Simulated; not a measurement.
The system is CaSi2.

```xyz
3
Lattice="3.8500 0.0000 0.0000 -1.9250 3.3342 0.0000 0.0000 0.0000 5.2000" Properties=species:S:1:pos:R:3 pbc="T T T"
Ca    0.0000    0.0000    0.0000
Si    1.9250    1.1114    3.1200
Si    0.0000    2.2228    2.0800
```

Measurements of this composition are mostly on another form, of space group No. 166.

```yaml
Program: an electronic-structure code
Task: single point
Functional: PBE
Potentials_or_basis: built-in PAW
Cutoff: "420 eV (not typed: the program's choice for these potentials)"
k_mesh: 8 × 8 × 5
Occupations: fermi-dirac, width 0.05 eV
Spin: no spin polarisation
```

On this cell: pressure -1.2 GPa; largest force 0.857 eV/Å; band gap on the k mesh none (metal or under the smearing width).

The same run follows on a disturbed copy (atoms moved at random, drawn with an rms of 0.05 Å):

```xyz
3
Lattice="3.8500 0.0000 0.0000 -1.9250 3.3342 0.0000 0.0000 0.0000 5.2000" Properties=species:S:1:pos:R:3 pbc="T T T"
Ca   -0.0253   -0.0032   -0.0227
Si    1.9065    1.1780    3.1266
Si    0.0271    2.2113    2.0522
```

Problem. What changes?

Solution. The energy (extrapolated to zero smearing) moves by +21.8 meV/atom; pressure -1.1 GPa; largest force 1.251 eV/Å; band gap on the k mesh none (metal or under the smearing width).

Forces on the atoms (eV/Å):
```
Ca   0.068  0.090  0.040
Si   0.341 -0.587 -1.051
Si  -0.409  0.496  1.011
```

Stress tensor (GPa, compression positive):
```
 0.49 -0.16  0.55
-0.16  0.17 -0.64
 0.55 -0.64 -4.06
```

Of two timed runs behind this (PBE single point; inputs of 3 atoms), the shorter needed 2.5 s of wall time and the longer 11 s, on one thread of Intel Xeon at 2.3 GHz. Launch command: `dft run input.yaml --threads 1 --pin off --max-ram 3584MiB --backend cpu --events-out ev --progress --plain --runs-dir out`. The hosts were shared, and the program was a development build.
